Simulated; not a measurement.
SiO2: do the settings matter for the field gradients?

This input was run with an electronic-structure code:

```yaml
crystal:
  lattice:
    - [-5.1085, 3.97895, 2.47825]
    - [5.1085, -3.97895, 2.47825]
    - [5.1085, 3.97895, -2.47825]
  atoms:
    - { symbol: Si, position: [0.8566, 0.60183, 0.45843] }
    - { symbol: Si, position: [0.1434, 0.39817, 0.54157] }
    - { symbol: Si, position: [0.8566, 0.89817, 0.75477] }
    - { symbol: Si, position: [0.1434, 0.10183, 0.24523] }
    - { symbol: O, position: [0.87536, 0.7641, 0.26992] }
    - { symbol: O, position: [0.49418, 0.60544, 0.73008] }
    - { symbol: O, position: [0.87536, 0.10544, 0.61126] }
    - { symbol: O, position: [0.49418, 0.2641, 0.38874] }
    - { symbol: O, position: [0.9661, 0.79157, 0.67453] }
    - { symbol: O, position: [0.11704, 0.29157, 0.32547] }
    - { symbol: O, position: [0.09431, 0.59431, 0.5] }
    - { symbol: O, position: [0.09431, 0.09431, 0.0] }
kpoints:
  mp_grid: { grid: [5, 5, 5] }
scf:
  occupations: { method: cold, width: 0.05 }
hamiltonian:
  xc: pbe
  pseudopotentials: { kind: paw, frozen_core: stored }
output:
  forces: true
  stress: true
  populations: true
  efg: { quadrupole_moments_barn: { O: -0.02558 } }
  write_density: true
  write_potential: true
  elf: true
  volumetric_format: npy
total_charge: -1
basis:
  ecutwfc: "800 eV"
```

It converged. Of its output the block on the nuclei alone is shown, without the SCF iterations, energies, forces and stress (one atom of each set):

```
--- PAW observables at the nuclei: V_zz in 10²¹ V/m², potentials from the cell's mean, atoms counted from 1 ---
  atom   1  Si V_zz =    +0.654912   η = 0.8818   by run symmetry: allowed
            electrostatic potential = -1352.122565 V   contact ρ = none
  atom   5  O  V_zz =    +8.965785   η = 0.3402   by run symmetry: allowed   C_q = -5.5455 MHz
            electrostatic potential = -616.616194 V   contact ρ = none
  atom   9  O  V_zz =    +9.165983   η = 0.2524   by run symmetry: allowed   C_q = -5.6694 MHz
            electrostatic potential = -616.662539 V   contact ρ = none
  atom  11  O  V_zz =    +9.765436   η = 0.1852   by run symmetry: allowed   C_q = -6.0401 MHz
            electrostatic potential = -616.577519 V   contact ρ = none
```

**Question.** Can these gradients be trusted, and how do they compare with a run on standard settings?

**Answer.** Only as results of these settings. Against the standard input the change is `scf.occupations.method`: fermi_dirac → cold; `scf.occupations.width`: 0.02 → 0.05; `total_charge`: not typed → -1; `basis.ecutwfc`: not typed → 800 eV. A site carries the number of its first atom; V_zz in 10²¹ V/m².

| site | V_zz standard | η standard | V_zz here | η here |
| --- | --- | --- | --- | --- |
| Si | 0.66 | 0.86 | 0.65 | 0.88 |
| O5 | 9.08 | 0.34 | 8.97 | 0.34 |
| O9 | 9.20 | 0.27 | 9.17 | 0.25 |
| O11 | 9.83 | 0.18 | 9.77 | 0.19 |

The largest change of V_zz is on O5, from 9.08 to 8.97. In per cent, |V_zz| changes by -1 to 0 on O (all sites that start above 2). The changed cell holds a charge of -1 on a uniform background, so it isn't the neutral crystal. It has an odd number of electrons and no spin polarisation, so the extra carrier is shared by both spins and spread out, where a real one carries spin and can localise. The gap no longer holds the Fermi energy in the changed run, so its gradients also hang on the k-mesh and the smearing. SCF iterations: 7 and 10.

On the reference run: The largest force is 0.4 eV/Å, so the atoms aren't at the calculated equilibrium and relaxing them would move these values.

Timing: of two timed runs behind this (inputs of 12 atoms), the shorter needed 9.1 s of wall time and the longer 25 s, on one thread of AMD EPYC 9R45 (Zen 5). Launch command: `dft run input.yaml --threads 1 --pin off --max-ram 3072MiB --backend cpu --events-out ev --progress --plain --runs-dir out`. The hosts were shared, so the times are rough. The program was a development build.
